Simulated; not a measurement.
A plane-wave DFT run (scalar-relativistic PAW potentials unless the input names others): input and command.

```yaml
crystal:
  lattice:
    - [3.7180598501, 0.0, 0.0]
    - [0.0, 3.7180598501, 0.0]
    - [0.0, 0.0, 3.1603508726]
  atoms:
    - { symbol: Li, position: [0.5, 0.5, 0.5] }
    - { symbol: Pb, position: [0.0, 0.0, 0.0] }
basis:
  ecutwfc: 420
kpoints:
  mp_grid: { grid: [16, 15, 17] }
hamiltonian:
  xc: pbesol
scf:
  occupations: { method: gaussian, width: 0.15 }
  max_iter: 100
output:
  forces: true
  eigenvalues: true
  stress: true
```

```bash
dft run input.yaml --threads 1 --pin off --max-ram 1228MiB --backend cpu --events-out ev --progress --plain --runs-dir out
```

Abridged log:
```
Basis set: ecut = 420 eV, 859 PW (Γ), exchange–correlation on 50×50×48 points (8 copies of the dense FFT grid, shifted against one another)
Bands: 13, of which v1, the nominal top of the filled ones, is band 9 counted from 1 (8 counted from 0)
Symmetry: 8 space group operations
k-points: 648 of 4080
SCF iter   1: F=—  HF=-11958.454779 eV  |F-HF|=—  |Δ(HF+E_count)|=         —  Δρ=2.04e-3  dr2=1.22e-3  ethr=1.77e-3  ⟨swp⟩=5.6  Hψ=47695  notcnv=0
SCF iter   2: F=—  HF=-11958.453397 eV  |F-HF|=—  |Δ(HF+E_count)|=   1.38e-3  Δρ=1.19e-3  dr2=4.91e-4  ethr=7.18e-6  ⟨swp⟩=2.4  Hψ=18239  notcnv=0
SCF iter   3: F=—  HF=-11958.453260 eV  |F-HF|=—  |Δ(HF+E_count)|=   1.37e-4  Δρ=6.29e-4  dr2=2.36e-4  ethr=2.89e-6  ⟨swp⟩=2.0  Hψ=13699  notcnv=0
SCF iter   4: F=—  HF=-11958.453147 eV  |F-HF|=—  |Δ(HF+E_count)|=   1.13e-4  Δρ=1.21e-4  dr2=1.17e-5  ethr=1.39e-6  ⟨swp⟩=2.0  Hψ=12391  notcnv=0
SCF iter   5: F=—  HF=-11958.453146 eV  |F-HF|=—  |Δ(HF+E_count)|=   6.46e-7  Δρ=2.87e-5  dr2=7.43e-7  ethr=6.90e-8  ⟨swp⟩=2.0  Hψ=13058  notcnv=0
SCF iter   6: F=-11958.453146 eV  HF=-11958.453146 eV  |F-HF|=7.92e-8  |Δ(HF+E_count)|=   2.42e-7  Δρ=9.66e-6  dr2=8.34e-8  ethr=5.88e-10  ⟨swp⟩=4.8  Hψ=39684  notcnv=0
SCF 1 converged in 6 iterations: F = -11958.453146 eV  dr2 = 8.34e-8
SCF converged after 6 iterations
Free energy (F): -11958.453146 eV
Harris-Foulkes:  -11958.453146 eV  (|F-HF|=7.92e-8)
Internal energy: -11958.444035 eV  (E = F + TS)
E sigma→0 (E₀):  -11958.448590 eV
Entropy (-TS):   -0.009110 eV (-4.555 meV/atom)
Fermi energy:    8.284259 eV
--- Forces (eV/Å), atoms counted from 1 ---
  atom   1  Li     0.00000000     0.00000000     0.00000000
  atom   2  Pb     0.00000000     0.00000000     0.00000000
--- Stress (GPa, compression-positive) ---
       -1.509114       0.000000       0.000000
        0.000000      -1.297710       0.000000
        0.000000       0.000000       4.443951
  P = ⅓ Tr σ = 0.5457 GPa (5.457 kbar)
```

**Question.** What is wrong with this input?

**Answer.** The fault is a mesh that breaks the symmetry (kpoints.mp_grid.grid: [16, 16, 16] → [16, 15, 17], the first being the value of the sound run). Setting it back cures it. The log, from which this was withheld above, says: «Warning: crystal.symmetry: narrowed to the stabiliser of the k-point mesh — unitary ops 16 → 8; excluded 8 operations that carry a point of the 16×15×17 mesh (shift [0, 0, 0]) off the mesh (the run samples exactly the mesh kpoints.mp_grid names, as under crystal.symmetry.detect: false, and its converged state has the mesh's symmetry, not the crystal's; ε∞ …» The run converged all the same, with an energy at zero smearing 1.22 meV/atom above the reference's, pressure 0.55 GPa, largest force 0.000 eV/Å, no gap on the mesh, so convergence alone doesn't show that an input is right. A reference run from the same start on usual settings converged with pressure 0.57 GPa, largest force 0.000 eV/Å, no gap on the mesh.

Cost: 3 timed runs behind this (inputs of 2 atoms) needed 6.7 to 18 s of wall time each, on one thread of Arm Neoverse V1 (where recorded). Some hosts were shared, and the program was a development build.
